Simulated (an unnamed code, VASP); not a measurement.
Two plane-wave programs on Li2S

```
CELL_PARAMETERS angstrom
3.92931 0.00000 0.00000
-1.96466 3.40288 0.00000
0.00000 0.00000 7.10714
ATOMIC_POSITIONS crystal
S 0.66667 0.33333 0.75000
S 0.33333 0.66667 0.25000
Li 0.33333 0.66667 0.59213
Li 0.33333 0.66667 0.90787
Li 0.66667 0.33333 0.40787
Li 0.66667 0.33333 0.09212
```

The cell comes from a database or a generator and needn't be the stable form of this composition.

Alike in both runs: task single point; functional LDA; k mesh 8 × 8 × 4; occupations gaussian, width 0.02 eV; no spin polarisation.

|  | VASP | unnamed code |
| --- | --- | --- |
| version | VASP 6.6.1 | unnamed code |
| potentials or method | VASP PAW LDA potentials, release 54 (S, Li_sv) | unnamed-code PAW |
| plane-wave cutoff (eV) | 520 | 420 |
| valence electrons in the cell | 24 | 24 |

```tsv
	VASP	unnamed code	unnamed code less VASP
gap on the k mesh at the Fermi level (eV)	3.05	3.05	0.000
least direct gap on the mesh (eV)	3.36	3.35	-0.015
```

 A k mesh can miss the band edges.

How long it took:

- unnamed code: 1.5 s of wall time on 2 threads of an Arm Neoverse V1, started by `dft run input.yaml --threads 2 --pin off --max-ram 5632MiB --backend cpu --events-out ev --progress --plain --runs-dir out`.

Each time is that of a single run on a shared host, so it is rough. A time includes anything else that the run computed. The unnamed code was a development build.
